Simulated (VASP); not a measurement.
The system is CaZn5.

```
Ca Zn
1.0
     5.30700    0.00000    0.00000
    -2.65350    4.59600    0.00000
     0.00000    0.00000    4.19450
Ca Zn
1 5
Direct
  0.00000 0.00000 0.00000
  0.50000 0.00000 0.50000
  0.50000 0.50000 0.50000
  0.00000 0.50000 0.50000
  0.33333 0.66667 0.00000
  0.66667 0.33333 0.00000
```

The cell comes from a database or a generator and needn't be the stable form of this composition.

Base run:

| Quantity | Value |
| --- | --- |
| Program | VASP 6.6.1 |
| Functional | PBE |
| Potentials or basis | VASP PAW PBE potentials, release 64 (Ca_sv, Zn) |
| Cutoff | 520 eV |
| k mesh | 5 × 5 × 5 |
| Occupations | fermi-dirac, width 0.1 eV |
| Spin | no spin polarisation |

Its results: band gap on the k mesh none (metal or under the smearing width); pressure 3.3 GPa.

Question: The run is repeated on the same cell with these changes: k mesh from 5 × 5 × 5 to 2 × 2 × 3; further incar settings from ALGO = Fast; EDIFF = 1e-06; NBANDS = 44 to ALGO = Normal; EDIFF = 1e-06; NBANDS = 44. What comes out?

Answer: Band gap on the k mesh none (metal or under the smearing width); pressure 2.1 GPa.

Caveats: some runs use coarse meshes.

Cost: of two timed runs behind this (PBE single point; inputs of 6 atoms), the shorter needed 18 s of wall time and the longer 79 s, on one MPI rank of Intel Xeon Platinum 8488C (Sapphire Rapids). Launch command: `mpirun -np 1 vasp_std > vasp.out`. The hosts were shared with other jobs.
